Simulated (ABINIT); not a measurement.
# CrN (P-6m2) in ABINIT: phonons with PBEsol

Aim: the phonons of CrN with PBEsol.

Everything below comes from runs of ABINIT 10.8.3 (patched build). Logs are shortened: lines on timing, memory, paths and dates and some standing lists are left out, and cuts for length are marked. The log counts tension as positive stress, the text compression.

**1. The crystal as given**

The structure is hexagonal, space group P-6m2 (No. 187). Conventional cell: a = 2.672 Å, b = 2.672 Å, c = 2.579 Å, α = 90.00°, β = 90.00°, γ = 120.00°. Cr (site symmetry -6m2) is surrounded by 6 N at 2.01 Å. N (site symmetry -6m2) is surrounded by 6 Cr at 2.01 Å.

The cell comes from a database or a generator and needn't be the stable form of this composition.

**2. Phonons, PBEsol, collinear spin, ferromagnetic start**

Input file run.abi:

```
# Datasets
ndtset 2

# Pseudopotentials
pp_dirpath "./"
pseudos "Cr.upf, N.upf"

# Structure
acell 2.6717856673 2.6717856674 2.57894308 Angstrom
rprim
     1.0000000000     0.0000000000     0.0000000000
    -0.5000000000     0.8660254038     0.0000000000
     0.0000000000     0.0000000000     1.0000000000
ntypat 2
znucl 24 7
natom 2
typat 1 2
xred
            2/3            1/3            1/2
            1/3            2/3            0.0

# Plane-wave basis
ecut 43.0

# k points
ngkpt 8 8 8
nshiftk 1
shiftk 0.0 0.0 0.5

# Exchange and correlation
ixc -116133

# Bands and occupations
nband 19
occopt 3
tsmear 0.00183747

# Spin
nsppol 2
spinat
     0.0000000000     0.0000000000     3.0000000000
     0.0000000000     0.0000000000     0.0000000000

# SCF cycle
nstep 80

# Output
prteig 0
prtebands 0
prtwf 0
prtden 0
prtpot 0

# Dataset 1: ground state
kptopt1 1
tolvrs1 1.0e-15
prtwf1 1
tolwfr1 1.0e-14
nbdbuf1 4
nline1 6

# Dataset 2: response at q = 0 to atomic displacements
rfphon2 1
rfatpol2 1 2
rfdir2 1 1 1
getwfk2 1
kptopt2 2
nqpt2 1
qpt2 0.0 0.0 0.0
tolvrs2 1.0e-8
```

Input file mrgddb.in:

```
merged_DDB
CrN
2
runo_DS1_DDB
runo_DS2_DDB
```

Input file anaddb.abi:

```
ddb_filepath "merged_DDB"
output_file "anaddb.abo"
outdata_prefix "ana"
asr 1
chneut 0
dipdip 0
dieflag 0
enunit 0
eivec 1
nph1l 1
qph1l 0.0 0.0 0.0 1.0
```

Potentials or basis: PseudoDojo NC SR PBEsol v0.4.1 standard.

The run is started by

```console
$ mpirun --bind-to none -np 4 abinit run.abi > log 2>&1
$ mrgddb < mrgddb.in > mrgddb.log 2>&1
$ anaddb anaddb.abi > anaddb.log 2>&1
```

run.abo:

```text
.Version 10.8.3 of ABINIT
 DATASET    1 : space group P-6 m 2 (#187); Bravais hP (primitive hexag.)
================================================================================
 Values of the parameters that define the memory need for DATASET  1.
     intxc =       0    ionmov =       0      iscf =       7    lmnmax =       6
     lnmax =       6     mgfft =      30  mpssoang =       3    mqgrid =    3001
     natom =       2  nloc_mem =       1    nspden =       2   nspinor =       1
    nsppol =       2      nsym =      12    n1xccc =    2501    ntypat =       2
    occopt =       3   xclevel =       2
       mpw =        1473          nfft =       27000          nkpt =          40
================================================================================
================================================================================

 DATASET    2 : space group P-6 m 2 (#187); Bravais hP (primitive hexag.)
================================================================================
 Values of the parameters that define the memory need for DATASET  2 (RF).
     intxc =       0      iscf =       7    lmnmax =       6     lnmax =       6
     mgfft =      30  mpssoang =       3    mqgrid =    3001     natom =       2
  nloc_mem =       1    nspden =       2   nspinor =       1    nsppol =       2
      nsym =      12    n1xccc =    2501    ntypat =       2    occopt =       3
   xclevel =       2
      nfft =       27000          nkpt =         256
================================================================================
================================================================================

--------------------------------------------------------------------------------
------------- Echo of variables that govern the present computation ------------
--------------------------------------------------------------------------------
 -outvars: echo values of preprocessed input variables --------
            acell      5.0489431783E+00  5.0489431785E+00  4.8734961155E+00 Bohr
              amu      5.19961000E+01  1.40067400E+01
             ecut      4.30000000E+01 Hartree
           getwfk1          0
           getwfk2          1
              ixc     -116133
           jdtset        1    2
                       outvar_i_n : Printing only first  50 k-points.
           kptopt1          1
           kptopt2          2
         kptrlatt        8    0    0      0    8    0      0    0    8
          kptrlen      3.89879689E+01
            natom           2
            nband1         19
            nband2         19
           nbdbuf1          4
           nbdbuf2          2
           ndtset           2
            ngfft          30      30      30
             nkpt1         40
             nkpt2        256
            nline1          6
            nline2          4
             nqpt1          0
             nqpt2          1
           nspden           2
           nsppol           2
            nstep          80
             nsym          12
           ntypat           2
                       prtocc : prtvol=0, do not print more k-points.
                       1.000000  1.000000  1.000000  1.000000  1.000000  1.000000
                       1.000000  1.000000  1.000000  1.000000  0.000000  0.000000
                       0.000000  0.000000  0.000000  0.000000  0.000000  0.000000
                       0.000000
                       1.000000  1.000000  1.000000  1.000000  1.000000  1.000000
                       1.000000  1.000000  1.000000  1.000000  0.000000  0.000000
                       0.000000  0.000000  0.000000  0.000000  0.000000  0.000000
                       0.000000
                       1.000000  1.000000  1.000000  1.000000  1.000000  1.000000
                       1.000000  1.000000  1.000000  1.000000  0.000000  0.000000
                       0.000000  0.000000  0.000000  0.000000  0.000000  0.000000
                       0.000000
                       1.000000  1.000000  1.000000  1.000000  1.000000  1.000000
                       1.000000  1.000000  1.000000  1.000000  0.000000  0.000000
                       0.000000  0.000000  0.000000  0.000000  0.000000  0.000000
                       0.000000
                       1.000000  1.000000  1.000000  1.000000  1.000000  1.000000
[... 168 lines left out ...]
                       1.000000  1.000000  1.000000  1.000000  0.000000  0.000000
                       0.000000  0.000000  0.000000  0.000000  0.000000  0.000000
                       0.000000
                       1.000000  1.000000  1.000000  1.000000  1.000000  1.000000
                       1.000000  1.000000  1.000000  1.000000  0.000000  0.000000
                       0.000000  0.000000  0.000000  0.000000  0.000000  0.000000
                       0.000000
                       1.000000  1.000000  1.000000  1.000000  1.000000  1.000000
                       1.000000  1.000000  1.000000  1.000000  0.000000  0.000000
                       0.000000  0.000000  0.000000  0.000000  0.000000  0.000000
[... 202 lines left out ...]
   1.17990    1.35058    1.41080
      occupation numbers for kpt#   1
   1.00000    1.00000    1.00000    1.00000    1.00000    1.00000    1.00000    1.00000
   1.00000    0.09402    0.09402    0.00000    0.00000    0.00000    0.00000    0.00000
   0.00000    0.00000    0.00000
 prteigrs : prtvol=0 or 1, do not print more k-points.

--- !EnergyTerms
iteration_state     : {dtset: 1, }
comment             : Components of total free energy in Hartree
kinetic             :  4.54428826742366E+01
hartree             :  1.91617888790567E+01
xc                  : -1.61248925193870E+01
Ewald energy        : -7.68499292038035E+01
psp_core            :  3.97659088180553E+00
local_psp           : -6.74892949370804E+01
non_local_psp       : -7.40904622012116E+00
internal            : -9.92919004452933E+01
'-kT*entropy'       : -3.98323652345344E-04
total_energy        : -9.92922987689456E+01
total_energy_eV     : -2.70188109305312E+03
band_energy         : -7.92833794224736E+00
...

 Cartesian components of stress tensor (hartree/bohr^3)
  sigma(1 1)=  3.17573357E-04  sigma(3 2)=  0.00000000E+00
  sigma(2 2)=  3.17573353E-04  sigma(3 1)=  0.00000000E+00
  sigma(3 3)=  1.58290411E-04  sigma(2 1)=  8.05547460E-13

-Cartesian components of stress tensor (GPa)         [Pressure= -7.7812E+00 GPa]
- sigma(1 1)=  9.34333074E+00  sigma(3 2)=  0.00000000E+00
- sigma(2 2)=  9.34333061E+00  sigma(3 1)=  0.00000000E+00
- sigma(3 3)=  4.65706467E+00  sigma(2 1)=  2.37000245E-08

================================================================================
== DATASET  2 ==================================================================

--- !DatasetInfo
iteration_state: {dtset: 2, }
dimensions: {natom: 2, nkpt: 256, mband: 19, nsppol: 2, nspinor: 1, nspden: 2, mpw: 1473, }
cutoff_energies: {ecut:  43.0, pawecutdg:  -1.0, }
electrons: {nelect:   1.90000000E+01, charge:   0.00000000E+00, occopt:   3.00000000E+00, tsmear:   1.83747000E-03, }
meta: {optdriver: 1, rfphon: 1, }
...

 mkfilename : getwfk/=0, take file _WFK from output of DATASET   1.

 Real(R)+Recip(G) space primitive vectors, cartesian coordinates (Bohr,Bohr^-1):
 R(1)=  5.0489432  0.0000000  0.0000000  G(1)=  0.1980613  0.1143507  0.0000000
 R(2)= -2.5244716  4.3725131  0.0000000  G(2)=  0.0000000  0.2287014  0.0000000
 R(3)=  0.0000000  0.0000000  4.8734961  G(3)=  0.0000000  0.0000000  0.2051915
 Unit cell volume ucvol=  1.0759008E+02 bohr^3
 Angles (23,13,12)=  9.00000000E+01  9.00000000E+01  1.20000000E+02 degrees
 setup1 : take into account q-point for computing boxcut.

 getcut: wavevector=  0.0000  0.0000  0.0000  ngfft=  30  30  30
         ecut(hartree)=     43.000   => boxcut(ratio)=   2.01439
--------------------------------------------------------------------------------

 ==>  initialize data related to q vector <==

 The list of irreducible perturbations for this q vector is:
    1)    idir= 1    ipert=   1
    2)    idir= 3    ipert=   1
    3)    idir= 1    ipert=   2
    4)    idir= 3    ipert=   2

================================================================================

 The perturbation idir=   2  ipert=   1 is
 symmetric of a previously calculated perturbation.
 So, its SCF calculation is not needed.

 The perturbation idir=   2  ipert=   2 is
 symmetric of a previously calculated perturbation.
 So, its SCF calculation is not needed.

--------------------------------------------------------------------------------
 Perturbation wavevector (in red.coord.)   0.000000  0.000000  0.000000
 Perturbation : displacement of atom   1   along direction   1
 Found     2 symmetries that leave the perturbation invariant.
 symkpt : the number of k-points, thanks to the symmetries,
 is reduced to   136 .
[... 222 lines left out ...]
 2DEtotal=    0.3303315470E+01 Ha. Also 2DEtotal=    0.898877931516E+02 eV
    (2DErelax=   -8.1228578922E+02 Ha. 2DEnonrelax=    8.1558910469E+02 Ha)
    (  non-var. 2DEtotal :    3.3033142427E+00 Ha)

================================================================================

 ---- first-order wavefunction calculations are completed ----

 ==> Compute Derivative Database <==

  Dynamical matrix, in cartesian coordinates,
   if specified in the inputs, asr has been imposed
     j1       j2             matrix element
  dir pert dir pert     real part    imaginary part

   1    1   1    1         0.1372638583        -0.0000000000
   1    1   1    2        -0.1372638583         0.0000000000

   2    1   2    1         0.1372638585         0.0000000000
   2    1   2    2        -0.1372638585        -0.0000000000
[... 10 lines left out ...]
   3    2   3    1        -0.1390808075        -0.0000000000
   3    2   3    2         0.1390808075         0.0000000000

  Phonon wavevector (reduced coordinates) :  0.00000  0.00000  0.00000
 Phonon energies in Hartree :
   0.000000E+00  0.000000E+00  0.000000E+00  2.612318E-03  2.612318E-03
   2.629546E-03
 Phonon frequencies in cm-1    :
   0.000000E+00  0.000000E+00  0.000000E+00  5.733376E+02  5.733376E+02
   5.771187E+02

== END DATASET(S) ==============================================================
================================================================================

 -outvars: echo values of variables after computation  --------
            acell      5.0489431783E+00  5.0489431785E+00  4.8734961155E+00 Bohr
           etotal1    -9.9292298769E+01
           etotal2     3.3033154702E+00
            fcart1     4.2664694421E-28  2.4632472808E-28 -0.0000000000E+00
                      -4.2664694421E-28 -2.4632472808E-28 -0.0000000000E+00
            fcart2     0.0000000000E+00  0.0000000000E+00  0.0000000000E+00
                       0.0000000000E+00  0.0000000000E+00  0.0000000000E+00
            rprim      1.0000000000E+00  0.0000000000E+00  0.0000000000E+00
                      -5.0000000000E-01  8.6602540380E-01  0.0000000000E+00
                       0.0000000000E+00  0.0000000000E+00  1.0000000000E+00
           strten1     3.1757335683E-04  3.1757335270E-04  1.5829041084E-04
                       0.0000000000E+00  0.0000000000E+00  8.0554745986E-13
           strten2     0.0000000000E+00  0.0000000000E+00  0.0000000000E+00
                       0.0000000000E+00  0.0000000000E+00  0.0000000000E+00
           xangst      1.3358928336E+00  7.7127808716E-01  1.2894715400E+00
                      -3.3333117440E-11  1.5425561743E+00  0.0000000000E+00
             xred      6.6666666667E-01  3.3333333333E-01  5.0000000000E-01
                       3.3333333333E-01  6.6666666667E-01  0.0000000000E+00
 Calculation completed.
```

Wall time 2.2 min (4 MPI ranks of Intel Xeon 6975P-C (Granite Rapids), shared host); peak memory 0.64 GiB.

What came out:

```
Free energy                                             : -2701.8811 eV
Pressure                                                : -7.8 GPa
Net moment                                              : 0.00 μB per cell
Highest phonon frequency at Γ, LO-TO splitting left out : 577 cm⁻¹
```

Phonon frequencies in cm⁻¹ (negative: imaginary):
| q point | frequencies |
| --- | --- |
| (0.000, 0.000, 0.000) | 0 0 0 573 573 577 |

Caveat: the mesh is coarse for a metal's response; the cell is more than 3 GPa from zero pressure, which shifts response properties; the starting moments collapsed, and a magnetic state may lie lower; this build's spin-polarised response under this functional may be imprecise.
